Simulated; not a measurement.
Crystal: VO2.

```xyz
6
Lattice="4.5072 0.0000 0.0000 0.0000 4.5072 0.0000 0.0000 0.0000 3.0444" Properties=species:S:1:pos:R:3 pbc="T T T"
V     2.2536    2.2536    1.5222
V     0.0000    0.0000    0.0000
O     0.9031    3.6041    1.5222
O     3.6041    0.9031    1.5222
O     3.1567    3.1567    0.0000
O     1.3505    1.3505    0.0000
```

The cell is a database's computed one.

```yaml
Program: an electronic-structure code
Task: single point
Functional: PBE
Potentials_or_basis: all-electron LAPW, scalar-relativistic
Cutoff: 435 eV (chosen from the basis error)
Basis_error_allowed: 0.001 eV/atom
k_mesh: 6 × 6 × 9
Occupations: fermi-dirac, width 0.05 eV
Spin: collinear spin, ferromagnetic start
Starting_moments: "[2.0, 2.0, 0.0, 0.0, 0.0, 0.0] μB"
```

On this cell: pressure -8.9 GPa; largest force 0.234 eV/Å; net moment 2.00 μB per cell; site moments V +0.98; O -0.07 μB; band gap on the k mesh none (metal or under the smearing width).

The same run follows on a disturbed copy (atoms moved at random, drawn with an rms of 0.05 Å):

```
CELL_PARAMETERS angstrom
4.50720 0.00000 0.00000
0.00000 4.50720 0.00000
0.00000 0.00000 3.04445
ATOMIC_POSITIONS crystal
V 0.49791 0.49166 0.50320
V 0.00105 0.99702 0.00285
O 0.21229 0.79648 0.50109
O 0.80717 0.20792 0.50726
O 0.70019 0.69101 0.99238
O 0.31424 0.29803 0.99498
```

Q: What does the disturbed cell give?

A: The energy (extrapolated to zero smearing) moves by +8.7 meV/atom; pressure -8.5 GPa; largest force 0.991 eV/Å; net moment 2.00 μB per cell; site moments V +0.88, +1.06; O -0.07, -0.06 μB; band gap on the k mesh none (metal or under the smearing width).

Forces in eV/Å, atoms in the order of the input:
```
V    0.228  0.346  0.136
V   -0.170 -0.293  0.097
O   -0.678  0.427 -0.070
O    0.536 -0.813 -0.181
O    0.426  0.522  0.013
O   -0.342 -0.189  0.005
```

Stress tensor (GPa, compression positive):
```
 -2.62  -0.86  -0.16
 -0.86  -3.06  -0.14
 -0.16  -0.14 -19.69
```

Caveats: semilocal functionals often make such compounds metallic where correlation or magnetic order opens a gap, which also shifts bond lengths.

Timing: of two timed runs behind this (PBE single point; inputs of 6 atoms), the shorter took 95 s of wall time and the longer 9.1 min, on 4 threads of Intel Xeon at 2.5 GHz (Skylake/Cascade Lake). Launch command: `dft run input.yaml --threads 4 --pin off --max-ram 14336MiB --backend cpu --events-out ev --progress --plain --runs-dir out`. The hosts were shared, so the times are rough. The program was a development build.
